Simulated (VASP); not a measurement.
CuCl, 2 atoms in the cell. The structure is tetragonal, space group I4mm (No. 107). Conventional cell: a = 3.615 Å, b = 3.615 Å, c = 5.112 Å, α = 90.00°, β = 90.00°, γ = 90.00°. Cu (site symmetry 4mm) is surrounded by 5 Cl at 2.33 to 2.57 Å. Around Cl (site symmetry 4mm) lie 5 Cu at 2.33 to 2.57 Å. The cell comes from a database or a generator and needn't be the stable form of this composition. The cell isn't the ideal one: all Cu atoms moved +0.225 Å, as atom 1 towards its neighbour atom 2 (Cl) at 2.556 Å.

```yaml
Program: VASP 6.6.1
Task: single point
Functional: PBEsol
Potentials_or_basis: VASP PAW PBE potentials, release 64 (Cu, Cl)
Cutoff: 520 eV
k_mesh: 12 × 12 × 12
Occupations: gaussian, width 0.03 eV
Spin: no spin polarisation
Dipole_correction: no
Further_INCAR_settings: ALGO = Fast; EDIFF = 1e-07; NBANDS = 16
```

Potentials or basis: VASP PAW PBE potentials, release 64 (Cu, Cl).

Command:

```console
$ cat potpaw_PBE.64/Cu/POTCAR potpaw_PBE.64/Cl/POTCAR > POTCAR
$ mpirun -np 1 vasp_std > vasp.out
```

Hardware: 1 thread of Intel(R) Xeon(R) Platinum 8488C (Sapphire Rapids), with other jobs on the host.

**Question.** Estimate the wall time of this run.

**Answer.** Wall time 62 s on 1 thread of Intel(R) Xeon(R) Platinum 8488C (Sapphire Rapids) (shared host), peak memory 0.21 GiB. Counts: scf iterations 15, k points 163.
